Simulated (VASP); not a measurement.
# HfS (P-6m2) in VASP: single point with r2SCAN

Aim: the single point of HfS with r2SCAN.

Everything below comes from runs of VASP 6.6.1. Logs are shortened: lines on timing, memory, paths and dates and some standing lists are left out, and cuts for length are marked.

## Step 1: Starting point

It takes space group P-6m2 (No. 187, hexagonal). Conventional cell: a = 3.385 Å, b = 3.385 Å, c = 3.429 Å, α = 90.00°, β = 90.00°, γ = 120.00°. Around Hf (site symmetry -6m2) lie 6 S at 2.60 Å. S (site symmetry -6m2) is surrounded by 6 Hf at 2.60 Å.

The cell comes from a database or a generator and needn't be the stable form of this composition.

## Step 2: Single point, r2SCAN

POSCAR reads:

```
HfS
1.0
    3.3851959966      0.0000000000      0.0000000000
   -1.6925979983      2.9316657298      0.0000000000
    0.0000000000      0.0000000000      3.4292359600
Hf S
1 1
Direct
    0.0000000000      0.0000000000      0.0000000000
    0.6666666667      0.3333333333      0.5000000000
```

INCAR.step1 reads:

```
SYSTEM = HfS
PREC = Accurate
ENCUT = 520
ISMEAR = 0
SIGMA = 0.15
LREAL = .FALSE.
LASPH = .TRUE.
NELM = 100
NBANDS = 15
GGA = PE
ALGO = Normal
EDIFF = 1E-4
LWAVE = .TRUE.
LCHARG = .FALSE.
```

INCAR.step2 reads:

```
SYSTEM = HfS
PREC = Accurate
ENCUT = 520
EDIFF = 1E-6
ISMEAR = 0
SIGMA = 0.15
LREAL = .FALSE.
LASPH = .TRUE.
NELM = 100
ALGO = Normal
ISIF = 2
LWAVE = .FALSE.
LCHARG = .FALSE.
METAGGA = R2SCAN
LMIXTAU = .TRUE.
NBANDS = 15
ISTART = 1
```

KPOINTS reads:

```
Automatic mesh
0
G
  18 18 14
  0 0 0
```

Potentials or basis: VASP PAW PBE potentials, release 64 (Hf_pv, S).

Command:

```sh
$ cat potpaw_PBE.64/Hf_pv/POTCAR potpaw_PBE.64/S/POTCAR > POTCAR
$ cp INCAR.step1 INCAR
$ mpirun -np 1 vasp_std > vasp.out
$ cp INCAR.step2 INCAR
$ mpirun -np 1 vasp_std > vasp.out
```

OUTCAR:

```text
SYSTEM = HfS
   PREC = Accurate
   ENCUT = 520
   EDIFF = 1E-6
   ISMEAR = 0
   LREAL = .FALSE.
   LASPH = .TRUE.
   NELM = 100
   ISIF = 2
   METAGGA = R2SCAN
   ISTART = 1

 ion  position               nearest neighbor table
   1  0.000  0.000  0.000-   2 2.60   2 2.60   2 2.60   2 2.60   2 2.60   2 2.60
   2  0.667  0.333  0.500-   1 2.60   1 2.60   1 2.60   1 2.60   1 2.60   1 2.60

  LATTYP: Found a hexagonal cell.
 ALAT       =     3.3851959966
 C/A-ratio  =     1.0130095756

  Lattice vectors:

 A1 = (   3.3851959966,   0.0000000000,   0.0000000000)
 A2 = (  -1.6925979983,   2.9316657298,   0.0000000000)
 A3 = (   0.0000000000,   0.0000000000,   3.4292359600)

Analysis of symmetry for initial positions (statically):
=====================================================================
 Subroutine PRICEL returns:
 Original cell was already a primitive cell.

 Routine SETGRP: Setting up the symmetry group for a
 hexagonal supercell.

 Subroutine GETGRP returns: Found 12 space group operations
 (whereof 12 operations were pure point group operations)
 out of a pool of 24 trial point group operations.

The static configuration has the point symmetry D_3h.

Analysis of symmetry for dynamics (positions and initial velocities):
=====================================================================
 Subroutine PRICEL returns:
 Original cell was already a primitive cell.

 Routine SETGRP: Setting up the symmetry group for a
 hexagonal supercell.

 Subroutine GETGRP returns: Found 12 space group operations
 (whereof 12 operations were pure point group operations)
 out of a pool of 24 trial point group operations.

The dynamic configuration has the point symmetry D_3h.

 Subroutine INISYM returns: Found 12 space group operations
 (whereof 12 operations are pure point group operations),
 and found     1 'primitive' translations

----------------------------------------------------------------------------------------

                                     Primitive cell

  volume of cell :      34.0326

  direct lattice vectors                    reciprocal lattice vectors
     3.385195997  0.000000000  0.000000000     0.295403871  0.170551504  0.000000000
    -1.692597998  2.931665730  0.000000000     0.000000000  0.341103008  0.000000000
     0.000000000  0.000000000  3.429235960     0.000000000  0.000000000  0.291610146

  length of vectors
     3.385195997  3.385195997  3.429235960     0.341103008  0.341103008  0.291610146

  position of ions in fractional coordinates (direct lattice)
     0.000000000  0.000000000  0.000000000
     0.666666667  0.333333333  0.500000000

  ion indices of the primitive-cell ions
   primitive index   ion index
                 1           1
                 2           2

----------------------------------------------------------------------------------------

 KPOINTS: Automatic mesh

Automatic generation of k-mesh.
 Grid dimensions read from file:
 generate k-points for:   18   18   14

 Generating k-lattice:

  Cartesian coordinates                     Fractional coordinates (reciprocal lattice)
     0.016411326  0.009475084  0.000000000     0.055555556 -0.000000000  0.000000000
     0.000000000  0.018950167  0.000000000     0.000000000  0.055555556  0.000000000
     0.000000000  0.000000000  0.020829296     0.000000000  0.000000000  0.071428571

  Length of vectors
     0.018950167  0.018950167  0.020829296

  Shift w.r.t. Gamma in fractional coordinates (k-lattice)
     0.000000000  0.000000000  0.000000000

 Subroutine IBZKPT returns following result:
 ===========================================

 Found    296 irreducible k-points:

 Following reciprocal coordinates:
            Coordinates               Weight
  0.000000  0.000000  0.000000      1.000000
  0.055556  0.000000  0.000000      6.000000
  0.111111  0.000000  0.000000      6.000000
  0.166667  0.000000  0.000000      6.000000
  0.222222  0.000000  0.000000      6.000000
  0.277778  0.000000  0.000000      6.000000
[... 16 lines left out ...]
  0.333333  0.111111  0.000000     12.000000
  0.388889  0.111111  0.000000     12.000000
 [... further k-points ...]
   k-points           NKPTS =    296   k-points in BZ     NKDIM =    296   number of bands    NBANDS=     15
   number of dos      NEDOS =    301   number of ions     NIONS =      2
   total plane-waves  NPLWV =  21952
   dimension x,y,z NGX =    28 NGY =   28 NGZ =   28
   dimension x,y,z NGXF=    56 NGYF=   56 NGZF=   56
   ions per type =               1   1
   NGX,Y,Z   is equivalent  to a cutoff of  13.75, 13.75, 13.57 a.u.
   NGXF,Y,Z  is equivalent  to a cutoff of  27.50, 27.50, 27.15 a.u.
 SYSTEM =  HfS
   PREC   = accura    normal or accurate (medium, high low for compatibility)
   ISTART =      1    job   : 0-new  1-cont  2-samecut
   ICHARG =      0    charge: 1-file 2-atom 10-const
   ISPIN  =      1    spin polarized calculation?
   LNONCOLLINEAR =      F non collinear calculations
   LSORBIT =      F    spin-orbit coupling
   LASPH  =      T    aspherical Exc in radial PAW
   ENCUT  =  520.0 eV  38.22 Ry    6.18 a.u.   6.29  6.29  6.38*2*pi/ulx,y,z
   NELM   =    100;   NELMIN=  2; NELMDL=  0     # of ELM steps
   EDIFF  = 0.1E-05   stopping-criterion for ELM
   LREAL  =      F    real-space projection
   EDIFFG = 0.1E-04   stopping-criterion for IOM
   NSW    =      0    number of steps for IOM
   IBRION =     -1    ionic relax: 0-MD 1-quasi-New 2-CG
   NFREE  =      0    steps in history (QN), initial steepest desc. (CG)
   ISIF   =      2    stress and relaxation
   ISYM   =      2    0-nonsym 1-usesym 2-fastsym
   POTIM  = 0.5000    time-step for ionic-motion
   TEBEG  =    0.0;   TEEND  =   0.0 temperature during run
   PSTRESS=    0.0 pullay stress
   NELECT =      16.0000    total number of electrons
   NUPDOWN=      -1.0000    fix difference up-down
   EMIN   =  10.00;   EMAX   =-10.00  energy-range for DOS
   EFERMI =   0.00;   METHOD = LEGACY
   ISMEAR =     0;   SIGMA  =   0.15  broadening in eV -4-tet -1-fermi 0-gaus
   EFERMI_NEDOS =   21; number of points for ismear=-14 and -15
   IALGO  =     38    algorithm
   IMIX   =      4    mixing-type and parameters
     AMIX     =   0.40;   BMIX     =  1.00
     AMIX_MAG =   1.60;   BMIX_MAG =  1.00
  volume/ion in A,a.u.               =      17.02       114.83
  Fermi-wavevector in a.u.,A,eV,Ry     =   1.272964  2.405554 22.047405  1.620439
  Thomas-Fermi vector in A             =   2.405814
   LORBIT       =      0    0 simple, 1 ext, 2 COOP (PROOUT), +10 PAW based schemes
   METAGGA = R2SCAN    functional components
   LHFCALC =     F    Hartree Fock is set to
   AEXX    =    0.0000 exact exchange contribution
   IVDW    =     0    specifies the selected vdW correction
   LEPSILON=     F    determine dielectric tensor
   LRPA    =     F    only Hartree local field effects (RPA)
 non-spin polarized calculation
 Gauss-broadening in eV      SIGMA  =   0.15
  energy-cutoff  :      520.00
  volume of cell :       34.03
 maximum number of plane-waves:       936
 NGX is ok and might be reduce to    28
   NGX = 13   NGY = 13   NGZ = 13

 number of electron      16.0000003 magnetization

 Free energy of the ion-electron system (eV)
  ---------------------------------------------------
  ext. energy  EPLUGINS =         0.00000000
  ---------------------------------------------------
  free energy    TOTEN  =       -56.56837533 eV

  energy without entropy =      -56.56702946  energy(sigma->0) =      -56.56770239

 E-fermi :   8.1395     XC(G=0): -12.3701

 val. band max:        8.0984594160   @ k =   0.0000   0.0000   0.4286
 cond. band min:       8.1614327636   @ k =   0.0000   0.0000   0.3571
 fundamental gap:      0.0629733476
 Fermi energy:         8.1395072415

 k-point     1 :       0.0000    0.0000    0.0000
  band No.  band energies     occupation
      1     -24.5840      2.00000
      2     -24.3162      2.00000
      3     -24.3162      2.00000
      4      -9.1048      2.00000
      5       3.7351      2.00000
      6       3.7352      2.00000
      7       3.8809      2.00000
      8       4.8521      2.00000
      9       9.9888      0.00000
     10      10.8505      0.00000
     11      10.8506      0.00000
     12      11.1651      0.00000
     13      11.1651      0.00000
     14      16.2374      0.00000
     15      16.6657      0.00000

 k-point     2 :       0.0556    0.0000    0.0000
  band No.  band energies     occupation
      1     -24.5823      2.00000
      2     -24.3287      2.00000
      3     -24.3189      2.00000
      4      -9.0606      2.00000
      5       3.5308      2.00000
      6       3.7474      2.00000
      7       3.8340      2.00000
      8       4.9276      2.00000
      9      10.2053      0.00000
     10      10.8108      0.00000
     11      10.9177      0.00000
     12      10.9940      0.00000
     13      11.1645      0.00000
     14      16.0298      0.00000
     15      16.8014      0.00000

 k-point     3 :       0.1111    0.0000    0.0000
  band No.  band energies     occupation
      1     -24.5773      2.00000
      2     -24.3645      2.00000
      3     -24.3267      2.00000
      4      -8.9310      2.00000
      5       3.0198      2.00000
      6       3.7041      2.00000
      7       3.7809      2.00000
      8       5.1209      2.00000
      9      10.3679      0.00000
     10      10.6995      0.00000
     11      10.9783      0.00000
     12      11.0994      0.00000
     13      11.1768      0.00000
     14      15.8634      0.00000
     15      17.1921      0.00000
[... 343 lines left out ...]
 k-point    23 :       0.3333    0.1111    0.0000
  band No.  band energies     occupation
      1     -24.6599      2.00000
      2     -24.5314      2.00000
      3     -24.4217      2.00000
      4      -7.5245      2.00000
      5       0.0120      2.00000
      6       2.7741      2.00000
      7       3.3091      2.00000
      8       6.2871      2.00000
      9       9.3270      0.00000
     10       9.8371      0.00000
     11      12.4399      0.00000
     12      12.6547      0.00000
     13      13.2662      0.00000
     14      16.6898      0.00000
     15      18.8241      0.00000

 k-point    24 :       0.3889    0.1111    0.0000
  band No.  band energies     occupation
      1     -24.6885      2.00000
      2     -24.5267      2.00000
      3     -24.4316      2.00000
      4      -7.3473      2.00000
      5      -0.2604      2.00000
      6       2.6979      2.00000
      7       3.2250      2.00000
      8       6.2612      2.00000
      9       9.2017      0.00000
     10      10.4805      0.00000
     11      12.0832      0.00000
     12      12.7240      0.00000
     13      13.7435      0.00000
     14      15.9507      0.00000
     15      19.1786      0.00000

 [... further k-points ...]

------------------------ aborting loop because EDIFF is reached ----------------------------------------

  FORCE on cell =-STRESS in cart. coord.  units (eV):
  Direction    XX          YY          ZZ          XY          YZ          ZX
  --------------------------------------------------------------------------------------
  -------------------------------------------------------------------------------------
  Total        0.0218092      0.0218092     -0.0164642     -0.0000000     -0.0000000      0.0000000
  in kB        1.0267264      1.0267264     -0.7750975     -0.0000000     -0.0000000      0.0000000
  external PRESSURE =       0.4261184 kB  Pullay stress =       0.0000000 kB

 VOLUME and BASIS-vectors are now :
 -----------------------------------------------------------------------------
  energy-cutoff  :      520.00
  volume of cell :       34.03
      direct lattice vectors                 reciprocal lattice vectors
     3.385195997  0.000000000  0.000000000     0.295403871  0.170551504  0.000000000
    -1.692597998  2.931665730  0.000000000     0.000000000  0.341103008  0.000000000
     0.000000000  0.000000000  3.429235960     0.000000000  0.000000000  0.291610146

 POSITION                                       TOTAL-FORCE (eV/Angst)
 -----------------------------------------------------------------------------------
      0.00000      0.00000      0.00000        -0.000000      0.000000      0.000000
      1.69260      0.97722      1.71462         0.000000      0.000000      0.000000
 -----------------------------------------------------------------------------------
    total drift:                                0.000000     -0.000000      0.000000

  FREE ENERGIE OF THE ION-ELECTRON SYSTEM (eV)
  ---------------------------------------------------
  free  energy   TOTEN  =       -56.5683753266 eV

  energy  without entropy=      -56.5670294576  energy(sigma->0) =      -56.56770239
```

Wall time 7.6 min (1 thread of Intel Xeon Platinum 8488C (Sapphire Rapids), shared host); peak memory 0.29 GiB.

Results:

| Property | Result |
| --- | --- |
| Free energy | -56.5684 eV |
| Pressure | 0.0 GPa |
| Band gap on the k mesh | none (metal or under the smearing width) |

Caveat: the PAW data sets were made with another functional, which shifts forces and pressure a little.
